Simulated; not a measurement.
**K2S: the effect of functional**

Crystal: K2S.

```
CELL_PARAMETERS angstrom
0.00000 3.77964 3.77964
3.77964 0.00000 3.77964
3.77964 3.77964 0.00000
ATOMIC_POSITIONS crystal
K 0.25000 0.25000 0.25000
K 0.75000 0.75000 0.75000
S 0.00000 0.00000 0.00000
```

The cell is a database's computed one.

The cell isn't the ideal one: volume scaled by 1.06.

Alike in all runs:

| Property | Result |
| --- | --- |
| Program | unnamed code |
| Task | single point |
| Potentials or basis | built-in PAW |
| k mesh | 6 × 6 × 6 |
| Occupations | fermi-dirac, width 0.05 eV |
| Spin | no spin polarisation |

Question: One run gave: gap on the mesh 2.60 eV; pressure -1.1 GPa. Which functional did it use?
A. PBEsol
B. LDA
C. r2SCAN

Answer: C.

```tsv
functional	cutoff	gap on the mesh (eV)	pressure (GPa)
LDA	420 eV (not typed: the program's choice for these potentials)	1.97	-2.5
PBEsol	420 eV (not typed: the program's choice for these potentials)	2.14	-1.5
r2SCAN	500 eV (not typed: the program's choice for these potentials)	2.60	-1.1
```

Caveats: the PAW data sets come from PBE, with cores solved anew for the run's functional, which leaves a small shift of forces and pressure.

A k mesh can miss the band edges.

Wall time of the runs with 3 atoms in the input: LDA single point, 0.82 s; PBEsol single point, 0.85 s; r2SCAN single point, 2.2 s. They ran on 2 threads of Arm Neoverse V2. Each time covers all that its run computed. The hosts were shared, and the program was a development build.
